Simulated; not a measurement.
This script for a comparison of functionals at one structure of Ge, space group Cmcm with the program's Python interface holds a mistake.

`xc.py`:
```python
"""One structure of Ge under several functionals."""

import dft as az
import pandas as pd


def main() -> None:
    xtal = (
        az.Lattice.from_parameters(2.976106, 5.189379, 4.727596, alpha=90, beta=90, gamma=90)
        .space_group(63, hermann_mauguin="Cmcm")
        .atom("Ge", [0.0, 0.333447, 0.75])
        .primitive()
    )

    calculation = xtal.calculation()
    calculation = calculation.pseudopotentials("paw")
    calculation = calculation.basis(420)
    calculation = calculation.kpoints(12, 12, 7)
    calculation = calculation.occupations("Fermi-Dirac", width=100 * az.meV)

    rows = []
    for value in ["blyp", "lda", "pbesol"]:
        data = calculation.functional(value).run(threads=1).report
        rows.append((value, data["free_energy_ev"] / len(data["lattice"]["sites"]), data.n_iterations, data["n_kpoints"]))

    table = pd.DataFrame(rows, columns=["functional", "F/atom (eV)", "iterations", "k-points"])
    print(table.round(5).to_string(index=False))


if __name__ == "__main__":
    main()
```

```console
$ python xc.py
Traceback (most recent call last):
  File "xc.py", line 31, in <module>
    main()
    ~~~~^^
  File "xc.py", line 24, in main
    rows.append((value, data["free_energy_ev"] / len(data["lattice"]["sites"]), data.n_iterations, data["n_kpoints"]))
                                                                                ^^^^^^^^^^^^^^^^^
AttributeError: 'dict' object has no attribute 'n_iterations'
```

Why does it end like this?

The fault: the report is a dict and is read by key. The correction:

```diff
--- before
+++ after
@@ -23,3 +23,3 @@
         data = calculation.functional(value).run(threads=1).report
-        rows.append((value, data["free_energy_ev"] / len(data["lattice"]["sites"]), data.n_iterations, data["n_kpoints"]))
+        rows.append((value, data["free_energy_ev"] / len(data["lattice"]["sites"]), data["n_iterations"], data["n_kpoints"]))
```

With that change:

```console
$ python xc.py
functional  F/atom (eV)  iterations  k-points
      blyp  -4304.61158           6       172
       lda  -4215.41831           6       172
    pbesol  -4253.23229           6       172
```

Notes:
- BLYP can be off by several per cent in the lattices of metals, and by several GPa in the pressure at a fixed cell.
- Within a few hundredths of an angstrom the cell has the higher group P6_3/mmc; the lower one is a small distortion.
- This isn't the structure that Ge takes at ambient conditions.
- Total energies of different functionals can't be compared; pressures, moments and gaps at this one structure can.
- Timing: 23 s on 1 thread of Arm Neoverse N1, on a shared host, peak memory 0.46 GiB.
